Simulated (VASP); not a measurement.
Input of a VASP 6.6.1 run:

The input POSCAR:

```
MgTe
1.0
    4.5200000000      0.0000000000      0.0000000000
   -2.2600000000      3.9144348251      0.0000000000
    0.0000000000      0.0000000000      7.3300000000
Te Mg
2 2
Cartesian
    2.3277525400      1.3706667551      6.4605520500
   -0.0407749200      2.6360665288      2.8008736300
    2.3034688400      1.2311680412      3.8860141600
   -0.0080388200      2.5316333221     -0.0425433200
```

The input INCAR.step1:

```
SYSTEM = MgTe
ALGO = Normal
EDIFF = 1E-5
ENCUT = 520
GGA = PE
ISIF = 2
ISMEAR = -5
LASPH = .TRUE.
LCHARG = .FALSE.
LREAL = .FALSE.
LWAVE = .TRUE.
NBANDS = 16
NELM = 80
PREC = Accurate
SIGMA = 0.05
```

File INCAR.step2:

```
SYSTEM = MgTe
ALGO = Normal
EDIFF = 1E-6
ENCUT = 520
ISIF = 2
ISMEAR = -5
ISTART = 1
LASPH = .TRUE.
LCHARG = .FALSE.
LORBIT = 10
LREAL = .FALSE.
LWAVE = .FALSE.
METAGGA = MBJ
NBANDS = 16
NEDOS = 2001
NELM = 80
PREC = Accurate
SIGMA = 0.05
```

The input KPOINTS:

```
k-points
0
G
  7 7 4
  0 0 0
```

Potentials or basis: VASP PAW PBE potentials, release 64 (Te, Mg).

Run with:

```console
$ cat potpaw_PBE.64/Te/POTCAR potpaw_PBE.64/Mg/POTCAR > POTCAR
$ cp INCAR.step1 INCAR
$ mpirun -np 1 vasp_std > vasp.out
$ cp INCAR.step2 INCAR
$ mpirun -np 1 vasp_std > vasp.out
```

Problem. Predict the band gap on the k mesh.

Solution. 3.12 eV, direct.

States per cell in windows of 1 eV (zero at the valence-band top; states under -8 eV left out):
```tsv
from (eV)	total	Te1_p	Te2_p	Te1_d	Te2_d	Mg4_p	Mg4_s
-8.0	0.00	0.00	0.00	0.00	0.00	0.00	0.00
-7.0	0.00	0.00	0.00	0.00	0.00	0.00	0.00
-6.0	0.00	0.00	0.00	0.00	0.00	0.00	0.00
-5.0	0.00	0.00	0.00	0.00	0.00	0.00	0.00
-4.0	1.82	0.44	0.10	0.00	0.00	0.01	0.09
-3.0	2.79	0.64	0.29	0.00	0.00	0.03	0.02
-2.0	4.53	0.97	0.84	0.00	0.00	0.06	0.01
-1.0	2.85	0.26	0.99	0.00	0.00	0.01	0.00
0.0	0.00	0.00	0.00	0.00	0.00	0.00	0.00
1.0	0.00	0.00	0.00	0.00	0.00	0.00	0.00
2.0	0.00	0.00	0.00	0.00	0.00	0.00	0.00
3.0	0.98	0.02	0.01	0.04	0.02	0.02	0.06
4.0	3.39	0.09	0.08	0.14	0.08	0.06	0.11
5.0	3.94	0.11	0.13	0.19	0.14	0.09	0.06
6.0	3.69	0.13	0.12	0.22	0.16	0.09	0.04
7.0	2.97	0.12	0.14	0.16	0.15	0.06	0.02
```

Caveat: spin-orbit coupling is left out, which moves the levels of the heavy elements; an odd mesh through Γ misses points on the zone boundary, where band edges often lie.

Cost: the VASP run behind this (4 atoms in its input) took 7 min on one MPI rank of Intel Xeon Platinum 8488C (Sapphire Rapids). The host was shared, so the time is rough.
